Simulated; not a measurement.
**Convergence of TlF with the plane-wave cutoff**

Computed with an electronic-structure code, DFT PBEsol, scalar-relativistic, plane waves, PAW.

```
CELL_PARAMETERS angstrom
0.00000 2.74750 3.04000
2.59000 0.00000 3.04000
2.59000 2.74750 0.00000
ATOMIC_POSITIONS crystal
Tl 0.00000 0.00000 0.00000
F 0.50000 0.50000 0.50000
```

```
Γ-centred k-mesh               : 8×8×8
occupation rule                : Gaussian smearing, 0.02 eV
spin treatment                 : unpolarised
valence charge of the PAW sets : Tl 13, F 7
```

The atoms stay fixed while the plane-wave cutoff is varied. ΔE is the energy extrapolated to zero smearing, less that of the reference run (500 eV). The cell isn't necessarily relaxed at this level. Spin–orbit coupling is left out. Pressure is positive in compression and holds a correction for the finite cutoff (Pulay stress).

One run gave ΔE = 354 meV/atom and P = 0.58 GPa. Which plane-wave cutoff did it use, of 250, 300, 350, 420?

300 eV. All runs:

```
cutoff (eV)  ΔE (meV/atom) P (GPa) gap on mesh (eV) plane waves at Γ
        250           1780     1.29             1.883               391
        300            354     0.58             1.824               525
        350           61.7     0.63             1.816               643
        420           3.11     0.70             1.810               831
        500           0.00     0.71             1.809              1085
```

Run times: 5 timed runs behind this (PBEsol single point; inputs of 2 atoms) took 0.56 to 0.91 s of wall time each (median 0.62 s), on 2 threads (processor not recorded). The program was a development build.
